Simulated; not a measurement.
A crystal relaxed with r2SCAN in a PAW code has space group I-4 (No. 82) and a = 5.573 Å, c = 10.901 Å.

| atom | site | x | y | z |
| --- | --- | --- | --- | --- |
| Al | 2d | 0.5000 | 0.0000 | 0.2500 |
| Al | 2b | 0.5000 | 0.5000 | 0.0000 |
| Zn | 2a | 0.0000 | 0.0000 | 0.0000 |
| Xx | 8g | 0.7512 | 0.2614 | 0.1313 |

The r2SCAN gap is direct at Γ: 2.87 eV. HSE06 gives a direct gap of 3.30 eV at Γ. With PBE the gap is 2.28 eV and direct, at Γ. Meshes: r2SCAN 6×6×6, HSE06 4×4×4, PBE 6×6×6.

Task: Which element is Xx?
A. Te
B. O
C. Se
D. S

Result: C. Xx is Se: Al₂ZnSe₄ (I-4) from a database structure. Around Al lie 4 Se at 2.40 Å; around Zn lie 4 Se at 2.47 Å; around Se lie 2 Al at 2.40 Å and 1 Zn at 2.47 Å.

Calculated for a static, non-magnetic cell.

The runs are scalar-relativistic, without spin-orbit coupling.

The meshes of the hybrids are coarse, so their gaps aren't converged to the digits shown.

Cost: 7 timed runs behind this (inputs of 7 atoms) took 18 s to 4.4 min of wall time each (median 60 s), on 2 threads of AMD EPYC 7R13 (Zen 3), plus one NVIDIA H100 GPU for 2 of the runs. The hosts were shared, and the program was a development build.
